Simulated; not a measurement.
# BaHg (Pm-3m): notebook

Runs on BaHg. Level: PBEsol+D3(BJ). Tasks: single point, equation of state.

Everything below comes from runs of the program. Logs are shortened: lines on timing, memory, paths and dates and some standing lists are left out, and cuts for length are marked.

### Step 1. The structure

It takes space group Pm-3m (No. 221, cubic). The conventional cell has a = 4.179 Å, b = 4.179 Å, c = 4.179 Å, α = 90.00°, β = 90.00°, γ = 90.00°. Hg (site symmetry m-3m) is surrounded by 8 Ba at 3.62 Å. Ba (site symmetry m-3m) is surrounded by 8 Hg at 3.62 Å.

The cell comes from a database or a generator and needn't be the stable form of this composition.

### Step 2. Single point, PBEsol+D3(BJ), spin-orbit coupling, no magnetisation, 34.30 Å³/atom (volume scaled by 0.94)

The input, input.yaml:

```yaml
crystal:
  lattice:
    - [4.0934552868, 0.0, 0.0]
    - [0.0, 4.0934552868, 0.0]
    - [0.0, 0.0, 4.0934552868]
  atoms:
    - { symbol: Hg, position: [0.5, 0.5, 0.5] }
    - { symbol: Ba, position: [0.0, 0.0, 0.0] }
kpoints:
  mp_grid: { grid: [5, 5, 5] }
scf:
  occupations: { method: methfessel_paxton, width: 0.2 }
hamiltonian:
  xc: pbesol
  dispersion: d3bj
  pseudopotentials: { kind: all_electron, lapw: { basis_error: 0.001 } }
magnetization:
  noncollinear: true
  spin_orbit: true
output:
  forces: true
  stress: true
  eigenvalues: true
```

Potentials or basis: all-electron LAPW, relativistic spinors.

On the command line:

```console
$ dft run input.yaml --threads 1 --pin off --max-ram 3072MiB --backend cpu --events-out ev --progress --plain --runs-dir out
```

What it wrote:

```text
Warning: RAYON_NUM_THREADS=1 ignored (pool sized by the plan → 1); use --threads N
LAPW: plane waves up to 5.963 Å⁻¹, error target 1.0e-3 eV per atom; Dirac's equation on spinors; Ba in spheres of 1.686 Å, 28 of its electrons in bands; Hg in spheres of 1.860 Å, 34 of its electrons in bands (how accurate: hamiltonian.pseudopotentials.lapw.basis_error, Limitations)
Engine: dft, aarch64-unknown-linux-gnu
Pseudopotentials: kind: all_electron
Pseudopotential: Hg, LAPW, valence charge 34, lapw/all_electron/dirac/gaussian/Hg, Dirac's equation, gaussian nucleus
Pseudopotential: Ba, LAPW, valence charge 28, lapw/all_electron/dirac/gaussian/Ba, Dirac's equation, gaussian nucleus
Functional definition: PBEsol
  exchange = pbesol_x
  correlation = pbesol_c
non-collinear run that drives no moment, with spin-orbit: no starting moment large enough to seed its density (crystal.atoms[].spin), no starting occupations that ask for one, no magnetisation constraint and no magnetic field, so the semilocal B_xc is pinned to zero
Crystal: 2 atoms, lattice volume = 68.591 Å³
Basis set: ecut = 135.45492328172767 eV, 251 PW (Γ), exchange–correlation at level 2
Bands: 76, of which v1, the nominal top of the filled ones, is band 62 counted from 1 (61 counted from 0)
Symmetry: 48 space group operations + 48 with time reversal
Magnetic group: BNS 221.93 (UNI 1595), of the structure as read, at distance tolerance 4.1e-5 Å
k-points: 10 of 125
[... 23 lines left out ...]
  site 0: m = (+0.0000, +0.0000, +0.0000) μB, |m| = 0.0000 μB  (R = 1.86 Å)
  site 1: m = (+0.0000, +0.0000, +0.0000) μB, |m| = 0.0000 μB  (R = 1.69 Å)
Free energy (F): -756148.691728 eV
Harris-Foulkes:  -756148.691728 eV  (|F-HF|=1.70e-8)
Internal energy: -756148.687733 eV  (E = F + TS)
E sigma→0 (E₀):  -756148.690729 eV
Entropy (-TS):   -0.003996 eV (-1.998 meV/atom)
Fermi energy:    13.566925 eV
--- Per-component energies (eV) ---
  E_band       = -3666.429118
  E_kinetic    = 852716.810355
  E_xc         = -15331.812524
  E_electrostatic = -1593532.938556  (all electrons and nuclei)
  E_disp       = -0.747007  (pairwise vdW)
  E_smearing   = -0.003996  (= −TS)
  E_closure    = 0.000000  (closes the sum)
  E_atoms      = -756143.943718  (free atoms, spherical and without spin; not in F)
  Σ components = -756148.691728   (vs F -756148.691728, Δ=0.00e0)
  Basis errors (estimates in eV, not in F): energy 2.8e-4 per atom: plane waves 2.5e-4 (1.3e-4 summed), levels above the bands 0.0e0, relativity 5.1e-8, radial functions 3.1e-5, core shells 9.6e-10; eigenvalues (radial functions only) 3.2e-6; not estimated: angular momenta, meshes, grids; target (lapw.basis_error) 1.0e-3; muffin-tin radii Ba 1.686 Å, Hg 1.860 Å
--- Forces (eV/Å), atoms counted from 1 ---
  atom   1  Hg     0.00000000     0.00000000     0.00000000
  atom   2  Ba     0.00000000    -0.00000000     0.00000000
  max |Σ_I F_I| component: 1.68e-29 eV/Å
--- Stress (GPa, compression-positive) ---
       -2.136678      -0.000000       0.000000
       -0.000000      -2.136678       0.000000
        0.000000       0.000000      -2.136678
  P = ⅓ Tr σ = -2.1367 GPa (-21.367 kbar)
--- Band table (eV; the first three rows and the last of 10) ---
  k-point 0: bands = ["-224.1653", "-224.1653", "-172.2232", "-172.2232", "-156.8150", "-156.8150", "-156.8150", "-156.8150", "-101.5098", "-101.5098", "-81.7119", "-81.7119", "-81.7096", "-81.7096", "-81.7096", "-81.7096", "-77.5182", "-77.5182", "-77.5160", "-77.5160", "-77.5160", "-77.5160", "-77.5147", "-77.5147", "-71.9425", "-71.9425", "-71.9425", "-71.9425", "-69.3264", "-69.3264", "-69.3264", "-69.3264", "-69.3226", "-69.3226", "-63.5836", "-63.5836", "-45.2136", "-45.2136", "-45.2136", "-45.2136", "-14.7423", "-14.7423", "-1.1952", "-1.1952", "0.8873", "0.8873", "0.8873", "0.8873", "5.3411", "5.3411", "5.3411", "5.3411", "7.0837", "7.0837", "7.0837", "7.0837", "7.2588", "7.2588", "7.2689", "7.2689", "14.3710", "14.3710", "14.3710", "14.3710", "16.3378", "16.3378", "17.6988", "17.6988", "17.6988", "17.6988", "18.5578", "18.5578", "18.5578", "18.5578", "18.7408", "18.7408"]
  k-point 1: bands = ["-224.1653", "-224.1653", "-172.2232", "-172.2232", "-156.8150", "-156.8150", "-156.8150", "-156.8150", "-101.5098", "-101.5098", "-81.7119", "-81.7119", "-81.7096", "-81.7096", "-81.7096", "-81.7096", "-77.5182", "-77.5182", "-77.5160", "-77.5160", "-77.5160", "-77.5160", "-77.5147", "-77.5147", "-71.9425", "-71.9425", "-71.9425", "-71.9425", "-69.3264", "-69.3264", "-69.3264", "-69.3264", "-69.3226", "-69.3226", "-63.5836", "-63.5836", "-45.2138", "-45.2138", "-45.2136", "-45.2136", "-14.7269", "-14.7269", "-1.2559", "-1.2559", "0.7036", "0.7036", "0.9009", "0.9009", "5.3518", "5.3518", "5.3898", "5.3898", "7.1023", "7.1023", "7.1473", "7.1473", "7.2746", "7.2746", "7.7816", "7.7816", "13.8875", "13.8875", "14.4011", "14.4011", "15.7962", "15.7962", "16.4424", "16.4424", "16.6759", "16.6759", "18.5777", "18.5777", "19.3414", "19.3414", "19.6055", "19.6055"]
  k-point 2: bands = ["-224.1653", "-224.1653", "-172.2232", "-172.2232", "-156.8150", "-156.8150", "-156.8150", "-156.8150", "-101.5098", "-101.5098", "-81.7119", "-81.7119", "-81.7096", "-81.7096", "-81.7096", "-81.7096", "-77.5182", "-77.5182", "-77.5160", "-77.5160", "-77.5160", "-77.5160", "-77.5147", "-77.5147", "-71.9425", "-71.9425", "-71.9425", "-71.9425", "-69.3264", "-69.3264", "-69.3264", "-69.3264", "-69.3226", "-69.3226", "-63.5836", "-63.5836", "-45.2141", "-45.2141", "-45.2136", "-45.2136", "-14.7017", "-14.7017", "-1.3729", "-1.3729", "0.4695", "0.4695", "0.9230", "0.9230", "5.3694", "5.3694", "5.4609", "5.4609", "7.1333", "7.1333", "7.2508", "7.2508", "7.2858", "7.2858", "8.9856", "8.9856", "11.9385", "11.9385", "14.4548", "14.4548", "15.0183", "15.0183", "15.4445", "15.4445", "18.3821", "18.3821", "18.5183", "18.5183", "19.1311", "19.1311", "20.1764", "20.1764"]
  k-point 9: bands = ["-224.1653", "-224.1653", "-172.2232", "-172.2232", "-156.8150", "-156.8150", "-156.8150", "-156.8150", "-101.5098", "-101.5098", "-81.7119", "-81.7119", "-81.7096", "-81.7096", "-81.7096", "-81.7096", "-77.5182", "-77.5182", "-77.5160", "-77.5160", "-77.5160", "-77.5160", "-77.5147", "-77.5147", "-71.9425", "-71.9425", "-71.9425", "-71.9425", "-69.3264", "-69.3264", "-69.3264", "-69.3264", "-69.3226", "-69.3226", "-63.5837", "-63.5837", "-45.2142", "-45.2142", "-45.2142", "-45.2142", "-14.6275", "-14.6275", "-1.5204", "-1.5204", "0.4132", "0.4132", "0.4139", "0.4139", "5.4689", "5.4689", "5.5110", "5.5110", "7.1750", "7.1750", "7.3716", "7.3716", "7.3717", "7.3717", "9.8462", "9.8462", "12.2630", "12.2630", "12.7171", "12.7171", "13.6652", "13.6652", "17.8951", "17.8951", "18.1246", "18.1246", "18.2386", "18.2386", "20.7668", "20.7668", "20.8263", "20.8263"]
```

Wall time 33 s (1 thread of Arm Neoverse V2, shared host); peak memory 0.4 GiB.

What came out:

| Quantity | Value |
| --- | --- |
| Free energy | -756148.6917 eV |
| Pressure | -2.1 GPa |
| Band gap on the k mesh | none (metal or under the smearing width) |

Caveat: the k mesh is thin for a metal, which can move the energy by tens of meV per atom; pairwise dispersion overbinds metals, which lowers pressure and volume.

### Step 3. Single point, PBEsol+D3(BJ), spin-orbit coupling, no magnetisation, 35.03 Å³/atom (volume scaled by 0.96)

input.yaml: that of step 2 with these lines changed.

```diff
@@ -2,5 +2,5 @@
   lattice:
-    - [4.0934552868, 0.0, 0.0]
-    - [0.0, 4.0934552868, 0.0]
-    - [0.0, 0.0, 4.0934552868]
+    - [4.1222833866, 0.0, 0.0]
+    - [0.0, 4.1222833866, 0.0]
+    - [0.0, 0.0, 4.1222833866]
   atoms:
```

Potentials or basis: all-electron LAPW, relativistic spinors.

On the command line:

```console
$ dft run input.yaml --threads 1 --pin off --max-ram 3072MiB --backend cpu --events-out ev --progress --plain --runs-dir out
```

Wall time 33 s (1 thread of Arm Neoverse V2, shared host); peak memory 0.4 GiB.

It converged, with:

```
Free energy            : -756148.6699 eV
Pressure               : -2.6 GPa
Band gap on the k mesh : none (metal or under the smearing width)
```

Caveat: the k mesh is thin for a metal, which can move the energy by tens of meV per atom; pairwise dispersion overbinds metals, which lowers pressure and volume.

### Step 4. Single point, PBEsol+D3(BJ), spin-orbit coupling, no magnetisation, 35.76 Å³/atom (volume scaled by 0.98)

input.yaml: that of step 3 with these lines changed.

```diff
@@ -2,5 +2,5 @@
   lattice:
-    - [4.1222833866, 0.0, 0.0]
-    - [0.0, 4.1222833866, 0.0]
-    - [0.0, 0.0, 4.1222833866]
+    - [4.1507138256, 0.0, 0.0]
+    - [0.0, 4.1507138256, 0.0]
+    - [0.0, 0.0, 4.1507138256]
   atoms:
```

On the command line:

```console
$ dft run input.yaml --threads 1 --pin off --max-ram 3072MiB --backend cpu --events-out ev --progress --plain --runs-dir out
```

It took 32 s on 1 thread of Arm Neoverse V2, shared host; peak memory 0.4 GiB.

The run converged. Its results:

```yaml
Free_energy: -756148.6438 eV
Pressure: -3.1 GPa
Band_gap_on_the_k_mesh: none (metal or under the smearing width)
```

Caveat: the k mesh is thin for a metal, which can move the energy by tens of meV per atom; pairwise dispersion overbinds metals, which lowers pressure and volume.

### Step 5. Single point, PBEsol+D3(BJ), spin-orbit coupling, no magnetisation, 36.48 Å³/atom

input.yaml: that of step 4 with these lines changed.

```diff
@@ -2,5 +2,5 @@
   lattice:
-    - [4.1507138256, 0.0, 0.0]
-    - [0.0, 4.1507138256, 0.0]
-    - [0.0, 0.0, 4.1507138256]
+    - [4.17876004, 0.0, 0.0]
+    - [0.0, 4.17876004, 0.0]
+    - [0.0, 0.0, 4.17876004]
   atoms:
```

On the command line:

```console
$ dft run input.yaml --threads 1 --pin off --max-ram 3072MiB --backend cpu --events-out ev --progress --plain --runs-dir out
```

Run time: 33 s. Hardware: 1 thread of Arm Neoverse V2, shared host; peak memory 0.4 GiB.

The run converged. Its results:

- Free energy: -756148.6140 eV
- Pressure: -3.5 GPa
- Band gap on the k mesh: none (metal or under the smearing width)

Caveat: the k mesh is thin for a metal, which can move the energy by tens of meV per atom; pairwise dispersion overbinds metals, which lowers pressure and volume.

### Step 6. Single point, PBEsol+D3(BJ), spin-orbit coupling, no magnetisation, 37.21 Å³/atom (volume scaled by 1.02)

input.yaml: that of step 5 with these lines changed.

```diff
@@ -2,5 +2,5 @@
   lattice:
-    - [4.17876004, 0.0, 0.0]
-    - [0.0, 4.17876004, 0.0]
-    - [0.0, 0.0, 4.17876004]
+    - [4.2064347541, 0.0, 0.0]
+    - [0.0, 4.2064347541, 0.0]
+    - [0.0, 0.0, 4.2064347541]
   atoms:
```

Potentials or basis: all-electron LAPW, relativistic spinors.

On the command line:

```console
$ dft run input.yaml --threads 1 --pin off --max-ram 3072MiB --backend cpu --events-out ev --progress --plain --runs-dir out
```

Wall time 33 s (1 thread of Arm Neoverse V2, shared host); peak memory 0.4 GiB.

Results (log left out):

| Property | Result |
| --- | --- |
| Free energy | -756148.5809 eV |
| Pressure | -3.8 GPa |
| Band gap on the k mesh | none (metal or under the smearing width) |

Caveat: the k mesh is thin for a metal, which can move the energy by tens of meV per atom; pairwise dispersion overbinds metals, which lowers pressure and volume.

### Step 7. Single point, PBEsol+D3(BJ), spin-orbit coupling, no magnetisation, 37.94 Å³/atom (volume scaled by 1.04)

input.yaml: that of step 6 with these lines changed.

```diff
@@ -2,5 +2,5 @@
   lattice:
-    - [4.2064347541, 0.0, 0.0]
-    - [0.0, 4.2064347541, 0.0]
-    - [0.0, 0.0, 4.2064347541]
+    - [4.2337500308, 0.0, 0.0]
+    - [0.0, 4.2337500308, 0.0]
+    - [0.0, 0.0, 4.2337500308]
   atoms:
```

On the command line:

```console
$ dft run input.yaml --threads 1 --pin off --max-ram 3072MiB --backend cpu --events-out ev --progress --plain --runs-dir out
```

Run time: 32 s. Hardware: 1 thread of Arm Neoverse V2, shared host; peak memory 0.4 GiB.

Results (log left out):

```
Free energy            : -756148.5450 eV
Pressure               : -4.1 GPa
Band gap on the k mesh : none (metal or under the smearing width)
```

Caveat: the k mesh is thin for a metal, which can move the energy by tens of meV per atom; pairwise dispersion overbinds metals, which lowers pressure and volume.

### Step 8. Single point, PBEsol+D3(BJ), spin-orbit coupling, no magnetisation, 38.67 Å³/atom (volume scaled by 1.06)

input.yaml: that of step 7 with these lines changed.

```diff
@@ -2,5 +2,5 @@
   lattice:
-    - [4.2337500308, 0.0, 0.0]
-    - [0.0, 4.2337500308, 0.0]
-    - [0.0, 0.0, 4.2337500308]
+    - [4.2607173186, 0.0, 0.0]
+    - [0.0, 4.2607173186, 0.0]
+    - [0.0, 0.0, 4.2607173186]
   atoms:
```

On the command line:

```console
$ dft run input.yaml --threads 1 --pin off --max-ram 3072MiB --backend cpu --events-out ev --progress --plain --runs-dir out
```

Wall time 33 s (1 thread of Arm Neoverse V2, shared host); peak memory 0.4 GiB.

It converged, with:

```
Free energy            : -756148.5066 eV
Pressure               : -4.3 GPa
Band gap on the k mesh : none (metal or under the smearing width)
```

Caveat: the k mesh is thin for a metal, which can move the energy by tens of meV per atom; pairwise dispersion overbinds metals, which lowers pressure and volume.

### Step 9. Equation of state, PBEsol+D3(BJ), spin-orbit coupling, no magnetisation

Potentials or basis: all-electron LAPW, relativistic spinors.

No new run: the results of the series are fitted here.

What came out:

```yaml
Equilibrium_volume: "31.96 Å³/atom (rough: see the caveat)"
Bulk_modulus: 36 GPa (rough)
```

Energy against volume, from the lowest point:
| volume (Å³/atom) | energy (meV/atom) |
| --- | --- |
| 34.296 | 0.00 |
| 35.025 | 10.90 |
| 35.755 | 23.94 |
| 36.485 | 38.85 |
| 37.215 | 55.40 |
| 37.944 | 73.38 |
| 38.674 | 92.58 |

Caveat: the minimum lies near or beyond the end of the volumes run.
